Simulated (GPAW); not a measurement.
Write an ASE script for GPAW 26.7.0 that does the following.

* Task: single point
* Functional: PBEsol
* Potentials or basis: PAW data sets generated in the run's folder for this functional
* Cutoff: 800 eV
* Basis: pw
* k mesh: 11 × 11 × 6
* Occupations: fermi-dirac, width 0.05 eV
* Spin: collinear spin, ferromagnetic start
* Starting moments: [1.0, 0.0, 0.0] μB
* Ranks: 4
* Maxiter: 150

Crystal: NiO2.

```
Ni O
1.0
     2.43770   -1.40705    0.00000
     2.43770    1.40705    0.00000
    -1.60732    0.00000    4.52531
Ni O
1 2
Direct
  0.01786 0.99624 0.00669
  0.26107 0.27106 0.77033
  0.74577 0.74526 0.24775
```

The cell isn't the ideal one: atoms moved at random, drawn with an rms of 0.05 Å.

The input as run:

run.py

```python
from ase import Atoms
from ase.dft.bandgap import bandgap
from ase.io import write
from ase.units import GPa
from ase.parallel import parprint
from gpaw import GPAW, PW, setup_paths

setup_paths.insert(0, '.')

atoms = Atoms(['Ni', 'O', 'O'],
              cell=[[2.4377, -1.40705, 0.0],
                    [2.4377, 1.40705, 0.0],
                    [-1.6073222799, 0.0, 4.5253057372]],
              scaled_positions=[[0.017857, -0.003764, 0.006694],
                                [0.261066, 0.271057, 0.770327],
                                [0.74577, 0.745263, 0.247747]],
              pbc=True)
atoms.set_initial_magnetic_moments([1.0, 0.0, 0.0])

calc = GPAW(mode=PW(800),
            xc='PBEsol',
            kpts={'size': (11, 11, 6), 'gamma': True},
            occupations={'name': 'fermi-dirac', 'width': 0.05},
            nbands=26,
            convergence={'density': 1e-05, 'energy': 1e-05},
            maxiter=150,
            txt='gpaw.txt')
atoms.calc = calc
energy = atoms.get_potential_energy()
forces = atoms.get_forces()
stress = atoms.get_stress()
calc.write('gs.gpw')
write('result.traj', atoms)
parprint(f'Energy: {energy:.6f} eV')
parprint('Forces (eV/A):')
parprint(forces.round(4))
parprint('Stress (GPa):', (stress / GPa).round(3))
parprint('Moments:', calc.get_magnetic_moments().round(3))
parprint('Fermi level:', round(calc.get_fermi_level(), 4), 'eV')
parprint(f'Gap: {bandgap(calc)[0]:.4f} eV, direct: {bandgap(calc, direct=True)[0]:.4f} eV')
```

Potentials or basis: PAW data sets generated in the run's folder for this functional, pw.

The run is started by

```sh
$ gpaw-setup -f PBEsol Ni O
$ OMP_NUM_THREADS=1 mpirun -n 4 gpaw python run.py
```

Results of the run:

* Pressure: -17.6 GPa
* Largest force: 2.502 eV/Å
* Band gap on the k mesh: 0.62 eV, indirect (least direct gap 0.74 eV)
* Net moment: 0.00 μB per cell

Caveat: the stock nickel data set gives pressures a few GPa off other programs; the run has no moments, though such compounds are often magnetic; a magnetic state may lie lower; an odd mesh through Γ misses points on the zone boundary, where band edges often lie.

Wall time 2.4 min on 4 MPI ranks on Intel(R) Xeon(R) Platinum 8488C (Sapphire Rapids), with other jobs on the host, peak memory 0.34 GiB a rank.
